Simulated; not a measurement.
Runs of the program on HgS. It takes space group F-43m (No. 216, cubic). The conventional cell has a = 5.852 Å, b = 5.852 Å, c = 5.852 Å, α = 90.00°, β = 90.00°, γ = 90.00°. Hg (site symmetry -43m) has 4 S at 2.53 Å as nearest neighbours. Around S (site symmetry -43m) lie 4 Hg at 2.53 Å. Measurements of this composition are mostly on another form, of space group No. 152.

```csv
task,level,points for each segment of the path,gap on the mesh (eV),pressure (GPa),V0 of scaled cells (Å³/atom),B0 (GPa)
equation of state,PBE0,-,-,-,(a),(c)
single point,PBE0,-,1.03,2.2,-,-
equation of state,HSE06,-,-,-,25.98,(b)
band structure,HSE06,4,0.43,2.4,-,-
```

Alike in all rows: potentials or basis built-in PAW; no spin polarisation; cell as given; k mesh 6 × 6 × 6; cutoff (eV) 420; smearing fermi-dirac 0.05 eV.

Task: Fill in the values left out.

Result: (a) 25.93; (b) 59; (c) 60.

Caveats: the PAW data sets were made with another functional, which shifts forces and pressure a little (some runs); spin-orbit coupling is left out, which moves the levels of the heavy elements (some runs); the PAW data sets come from PBE, with cores solved anew for the run's functional, which leaves a small shift of forces and pressure (some runs); the thresholds are loose for stress (some runs).

A k mesh can miss the band edges, and the runs leave out spin-orbit coupling on Hg.

Time and hardware: 4 timed runs behind this (inputs of 2 atoms) took 23 s to 2 min of wall time each, on 2 threads of AMD EPYC 7R13 (Zen 3), plus one NVIDIA H100 GPU for 2 of the runs. For example: PBE0 single point, 23 s on one NVIDIA H100 GPU, with 2 threads; HSE06 equation of state, 2 min on 2 threads. This isn't a like-for-like benchmark. The hosts were shared, and the program was a development build.
